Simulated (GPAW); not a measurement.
Write an ASE script for GPAW 26.7.0 that does the following.

```
Task                : dielectric tensor
Functional          : PBE
Potentials or basis : GPAW PAW data sets (gpaw-data 1.2.1)
Cutoff              : 550 eV
Basis               : pw
k mesh              : 6 × 6 × 6
Occupations         : fermi-dirac, width 0.001 eV
Spin                : no spin polarisation
Response ecut       : 80 eV
Maxiter             : 150
Response k mesh     : 17 × 17 × 17
Response bands      : 28
Kernels             : ["RPA"]
Coarser k mesh      : 17 × 17 × 17
```

Crystal: MgTe.

```xyz
2
Lattice="0.0000 2.9724 2.9724 2.9724 0.0000 2.9724 2.9724 2.9724 0.0000" Properties=species:S:1:pos:R:3 pbc="T T T"
Te    2.9724    2.9724    2.9724
Mg    0.0000    0.0000    0.0000
```

The cell comes from a database or a generator and needn't be the stable form of this composition.

These files were run (other wordings do the same):

run.py

```python
import numpy as np
from ase import Atoms
from ase.dft.bandgap import bandgap
from ase.io import write
from gpaw import GPAW, PW
from gpaw.response.df import DielectricFunction

atoms = Atoms(['Te', 'Mg'],
              cell=[[0.0, 2.97239522, 2.97239522],
                    [2.97239522, 0.0, 2.97239522],
                    [2.97239522, 2.97239522, 0.0]],
              scaled_positions=[[0.5, 0.5, 0.5],
                                [0.0, 0.0, 0.0]],
              pbc=True)

calc = GPAW(mode=PW(550),
            xc='PBE',
            kpts={'size': (6, 6, 6), 'gamma': True},
            occupations={'name': 'fermi-dirac', 'width': 0.001},
            nbands=16,
            convergence={'density': 1e-06},
            maxiter=150,
            txt='gpaw.txt')
atoms.calc = calc
energy = atoms.get_potential_energy()
calc.write('gs.gpw')
write('result.traj', atoms)
print(f'Energy: {energy:.6f} eV')
print('Fermi level:', round(calc.get_fermi_level(), 4), 'eV')
print(f'Gap: {bandgap(calc)[0]:.4f} eV, direct: {bandgap(calc, direct=True)[0]:.4f} eV')

for size in [(17, 17, 17)]:
    name = 'x'.join(str(n) for n in size)
    dense = calc.fixed_density(kpts={'size': size, 'gamma': True},
                               nbands=34, convergence={'bands': 28, 'eigenstates': 1e-7},
                               update_fermi_level=True, txt=f'dense-{name}.txt')
    dense.write(f'{name}.gpw', mode='all')
    df = DielectricFunction(f'{name}.gpw', frequencies=np.array([0.0]), hilbert=False, eta=0.001,
                            ecut=80, nbands=28, intraband=False, txt=f'df-{name}.txt')
    for xc in ['RPA']:
        for direction in ['x', 'y', 'z', [0, 1, 1], [1, 0, 1], [1, 1, 0]]:
            e0, e = df.get_macroscopic_dielectric_constant(xc=xc, direction=direction)
            print(f'{name} {xc} {direction}: {e0:.4f} without, {e:.4f} with local fields')
```

Potentials or basis: GPAW PAW data sets (gpaw-data 1.2.1), pw.

The run is started by

```console
$ OMP_NUM_THREADS=1 python run.py
```

Results of the run:

The band gap on the k mesh is 0.45 eV, indirect (least direct gap 2.21 eV) and the electronic dielectric tensor (diagonal) is 8.04.

Caveat: the gap is small at this level, which inflates the dielectric constant; the long-wavelength limit can be off by a per cent or two; spin-orbit coupling is left out, which moves the levels of the heavy elements; an odd mesh through Γ misses points on the zone boundary, where band edges often lie.

Wall time 2.1 min on 1 thread of AMD EPYC 7B13 (Zen 3), with other jobs on the host, peak memory 0.46 GiB.
